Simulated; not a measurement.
A plane-wave DFT run (scalar-relativistic PAW potentials unless the input names others): input and command.

```yaml
crystal:
  lattice:
    - [0.0, 3.0855661462, 3.3357471851]
    - [3.585928224, 0.0, 3.3357471851]
    - [3.585928224, 3.0855661462, 0.0]
  atoms:
    - { symbol: Li, position: [0.25, 0.25, 0.25] }
    - { symbol: Li, position: [0.0, 0.0, 0.0] }
    - { symbol: Cd, position: [0.75, 0.75, 0.75] }
    - { symbol: Cd, position: [0.5, 0.5, 0.5] }
basis:
  ecutwfc: 500
kpoints:
  mp_grid: { grid: [1, 1, 1] }
hamiltonian:
  xc: r2scan
scf:
  occupations: { method: gaussian, width: 0.15 }
  max_iter: 80
output:
  forces: true
  eigenvalues: true
  stress: true
```

```bash
dft run input.yaml --threads 1 --pin off --max-ram 2560MiB --backend cpu --events-out ev --progress --plain --runs-dir out
```

Abridged log:
```
Pseudopotentials: kind: paw
Pseudopotential: Li, paw, valence charge 3, recommended cutoff 500 eV (meta_gga)
Pseudopotential: Cd, paw, valence charge 20, recommended cutoff 500 eV (meta_gga)
Functional definition: r2SCAN
Crystal: 4 atoms, lattice volume = 73.818 Å³
Basis set: ecut = 500 eV, 1871 PW (Γ), exchange–correlation on 144×144×144 points (64 copies of the dense FFT grid, shifted against one another)
Bands: 28, of which v1, the nominal top of the filled ones, is band 23 counted from 1 (22 counted from 0)
Symmetry: 8 space group operations
Space group: Fddd (ITA 70), of the structure as read, at distance tolerance 4.2e-5 Å
k-points: 1
Initial density: superposition of atomic densities (neutral atoms: chi_scale 0, normalization atom), corrected by the library's trained network
Initial wavefunctions: pseudopotential atomic-orbital guess
Functional: x = r2scan, c = r2scan; τ floored in thin density (d = 2e-4 eV/Å³)
SCF iter   1: F=—  HF=-16932.092812 eV  |F-HF|=—  |Δ(HF+E_count)|=         —  Δρ=3.86e-2  dr2=1.34e0  dr2_τ=3.88e-2  ethr=1.77e-3  ⟨swp⟩=5.0  Hψ=96  notcnv=0
SCF iter   2: F=—  HF=-16932.942473 eV  |F-HF|=—  |Δ(HF+E_count)|=   8.50e-1  Δρ=2.31e-2  dr2=4.79e-1  dr2_τ=6.70e-3  ethr=1.77e-3  ⟨swp⟩=2.0  Hψ=44  notcnv=0
SCF iter   3: F=—  HF=-16933.050509 eV  |F-HF|=—  |Δ(HF+E_count)|=   1.08e-1  Δρ=9.18e-3  dr2=1.10e-1  dr2_τ=1.57e-3  ethr=1.04e-3  ⟨swp⟩=2.0  Hψ=46  notcnv=0
SCF iter   4: F=—  HF=-16933.032559 eV  |F-HF|=—  |Δ(HF+E_count)|=   1.79e-2  Δρ=2.04e-3  dr2=3.75e-3  dr2_τ=4.52e-5  ethr=2.38e-4  ⟨swp⟩=2.0  Hψ=42  notcnv=0
SCF iter   5: F=—  HF=-16933.032166 eV  |F-HF|=—  |Δ(HF+E_count)|=   3.93e-4  Δρ=4.93e-4  dr2=1.27e-4  dr2_τ=1.23e-5  ethr=8.14e-6  ⟨swp⟩=2.0  Hψ=36  notcnv=0
SCF iter   6: F=—  HF=-16933.032294 eV  |F-HF|=—  |Δ(HF+E_count)|=   1.27e-4  Δρ=3.19e-4  dr2=9.71e-5  dr2_τ=1.38e-6  ethr=2.76e-7  ⟨swp⟩=2.0  Hψ=42  notcnv=0
SCF iter   7: F=—  HF=-16933.032315 eV  |F-HF|=—  |Δ(HF+E_count)|=   2.10e-5  Δρ=7.05e-5  dr2=4.71e-6  dr2_τ=6.80e-8  ethr=2.11e-7  ⟨swp⟩=2.0  Hψ=42  notcnv=0
SCF iter   8: F=—  HF=-16933.032316 eV  |F-HF|=—  |Δ(HF+E_count)|=   1.35e-6  Δρ=1.18e-5  dr2=1.54e-7  dr2_τ=1.52e-9  ethr=1.02e-8  ⟨swp⟩=3.0  Hψ=48  notcnv=0
SCF iter   9: F=-16933.032316 eV  HF=-16933.032316 eV  |F-HF|=2.91e-10  |Δ(HF+E_count)|=   9.95e-9  Δρ=1.82e-6  dr2=3.64e-9  dr2_τ=4.14e-11  ethr=2.17e-10  ⟨swp⟩=5.0  Hψ=111  notcnv=0
SCF 1 converged in 9 iterations: F = -16933.032316 eV  dr2 = 3.64e-9
SCF converged after 9 iterations
Free energy (F): -16933.032316 eV
Harris-Foulkes:  -16933.032316 eV  (|F-HF|=2.91e-10)
Internal energy: -16932.916912 eV  (E = F + TS)
E sigma→0 (E₀):  -16932.974614 eV
Entropy (-TS):   -0.115404 eV (-28.851 meV/atom)
Fermi energy:    12.417192 eV
--- Forces (eV/Å), atoms counted from 1 ---
  atom   1  Li     0.00000000     0.00000000     0.00000000
  atom   2  Li     0.00000000     0.00000000     0.00000000
  atom   3  Cd     0.00000000     0.00000000     0.00000000
  atom   4  Cd     0.00000000     0.00000000     0.00000000
--- Stress (GPa, compression-positive) ---
       30.578333       0.000000       0.000000
        0.000000      -1.001789       0.000000
        0.000000       0.000000      28.771932
  P = ⅓ Tr σ = 19.4495 GPa (194.495 kbar)
```

Question: What is wrong with this input?

Answer: The fault is one k-point for a small cell (kpoints.mp_grid.grid: [12, 12, 12] → [1, 1, 1], the first being the value of the sound run). Setting it back cures it. The run converged all the same, with an energy at zero smearing 3.7 eV/atom above the reference's, pressure 19.45 GPa, largest force 0.000 eV/Å, gap on the mesh 0.23 eV, so convergence alone doesn't show that an input is right. A reference run from the same start on usual settings converged with pressure 0.28 GPa, largest force 0.000 eV/Å, no gap on the mesh.

The run took 2.5 s on 1 thread of Arm Neoverse V2, on a shared host, peak memory 0.46 GiB.